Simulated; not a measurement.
Compressing Ga: a fit and a missing row

Ga, I4/mmm, a = 2.800 Å, c = 4.521 Å. This isn't the element's structure at ambient conditions. The program: PBEsol, PAW, 420 eV, Γ-centred 20×20×20 mesh on 1 atom, Gaussian smearing 0.10 eV; no spin polarisation. Shape and atoms are relaxed at each volume; pressure is positive in compression.

| V (Å³/atom) | P (GPa) |
| --- | --- |
| 15.598 | ? |
| 16.130 | 7.12 |
| 16.661 | 4.33 |
| 17.193 | 1.97 |
| 17.725 | -0.01 |
| 18.257 | -1.67 |
| 18.788 | -3.02 |
| 19.497 | -4.56 |

Take V0 = 17.725 Å³/atom, count pressures from its P0 = -0.01 GPa, fit the third-order Birch–Murnaghan form to the other rows, and predict the missing pressure.

With the Eulerian strain f = ½[(V0/V)^(2/3) − 1] and y = (P − P0)/[3f(1 + 2f)^(5/2)], the form is the line y = B0 + 1.5 B0 (B0′ − 4) f. Rows (f, y): 0.03244, 62.6; 0.02107, 61.9; 0.01026, 61.1; -0.00976, 59.6; -0.01904, 58.1; -0.03077, 57.8. Means f = 0.0007000, y = 60.183; Σ(Δf)² = 0.003003, ΣΔfΔy = 0.2427; the slope is their ratio. y = 60.13 + 80.80 f GPa, so B0 = 60.1 GPa and B0′ = 4 + 2 × (80.80)/(3 × 60.13) = 4.90. At V = 15.598, f = 0.04448, y = 63.72 and P = 10.51 GPa. The run gave 10.39 GPa, so the fit is 0.12 GPa too high, a small miss on the scale of the series.

Cost: 8 runs of about 9 core-minutes in all, on Intel Xeon Processor @ 2.50GHz (Skylake/Cascade Lake) (shared hosts).